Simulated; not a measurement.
Debugging a calculation of the dielectric tensor and Born charges of BaF2, space group Fm-3m (the Python package of the program (0.2.0)).

`run_eps.py`:
```python
"""Response of BaF2 to an electric field."""

from dataclasses import dataclass

import dft as az
import numpy as np
from pymatgen.core import Lattice, Structure
from pymatgen.io.ase import AseAtomsAdaptor


@dataclass(frozen=True)
class RunConfig:
    kmesh: tuple[int, ...] = (4, 4, 4)
    kspacing: float = 0.3
    scf_tol: float = 1e-07
    filling: str = "fixed"


opts = RunConfig()

pmg_structure = Structure(
    Lattice([[0.0, 3.10005, 3.10005], [3.10005, 0.0, 3.10005], [3.10005, 3.10005, 0.0]]),
    ["Ba", "F", "F"],
    [
        [0.0, 0.0, 0.0],
        [0.25, 0.25, 0.25],
        [0.75, 0.75, 0.75],
    ],
)
cell = az.Crystal.from_ase(AseAtomsAdaptor.get_atoms(pmg_structure))

# an insulator: whole occupations
base = (
    cell.calculation()
    .functional(az.Functional.PBE)
    .basis(31 * az.Ry)
    .kpoints(*opts.kmesh, spacing=opts.kspacing)
    .scf(tolerance=opts.scf_tol)
    .occupations(opts.filling)
    .dielectric()
)
out = base.run(threads=1)
response = out.dielectric
eps = np.asarray(response.eps_inf)

values = np.linalg.eigvalsh(eps)
print("principal values of eps_inf:", np.round(values, 3))
print("refractive indices:", np.round(np.sqrt(values), 3))
for index, (site, z) in enumerate(zip(out.lattice.sites, response.zstar_e)):
    print("Born charge tensor of", site.symbol, index)
    print(np.round(z, 3) + 0.0)
print(f"charge neutrality missed by {response.zstar_sum_residual_pre_e:.4f} e before the sum rule")
```

```console
$ python run_eps.py
Traceback (most recent call last):
  File "run_eps.py", line 34, in <module>
    cell.calculation()
    ~~~~~~~~~~~~~~~~~~
    .functional(az.Functional.PBE)
    ~~~~~~~~~~~~~~~~~~~~~~~~~~~~~~
    .basis(31 * az.Ry)
    ~~~~~~~~~~~~~~~~~~
    .kpoints(*opts.kmesh, spacing=opts.kspacing)
    ~~~~~~~~^^^^^^^^^^^^^^^^^^^^^^^^^^^^^^^^^^^^
  ...
dft.errors.InputError: .kpoints(mesh=…, spacing=…): a call gives one of these, and each replaces what the others stated  [kpoints.mp_grid]
$ echo $?
1
```
(Library frames cut from the traceback.)

What is wrong, and how is it mended?

The fault: mesh divisions and a spacing exclude each other. The correction:

```diff
--- before
+++ after
@@ -12,4 +12,2 @@
 class RunConfig:
-    kmesh: tuple[int, ...] = (4, 4, 4)
-    kspacing: float = 0.3
     scf_tol: float = 1e-07
@@ -36,3 +34,3 @@
     .basis(31 * az.Ry)
-    .kpoints(*opts.kmesh, spacing=opts.kspacing)
+    .kpoints(4)
     .scf(tolerance=opts.scf_tol)
```

The mended script runs so:

```console
$ python run_eps.py
principal values of eps_inf: [2.361 2.361 2.361]
refractive indices: [1.537 1.537 1.537]
Born charge tensor of Ba 0
[[2.602 0.    0.   ]
 [0.    2.602 0.   ]
 [0.    0.    2.602]]
Born charge tensor of F 1
[[-1.301  0.     0.   ]
 [ 0.    -1.301  0.   ]
 [ 0.     0.    -1.301]]
Born charge tensor of F 2
[[-1.301  0.     0.   ]
 [ 0.    -1.301  0.   ]
 [ 0.     0.    -1.301]]
charge neutrality missed by 0.0028 e before the sum rule
```

The Fermi level of a run with fixed occupations marks the highest occupied state on its mesh, not mid-gap. Energy and stress may still move on a finer k-point mesh. The starting cell is as deposited in a crystallographic database; the results hold for this polymorph, which needn't be the stable one. This is the electronic (clamped-ion) response; a semilocal gap that is too small tends to raise it. Wall time of the script: 22 s on 1 thread of Arm Neoverse V1, on a shared host, peak memory 0.51 GiB.
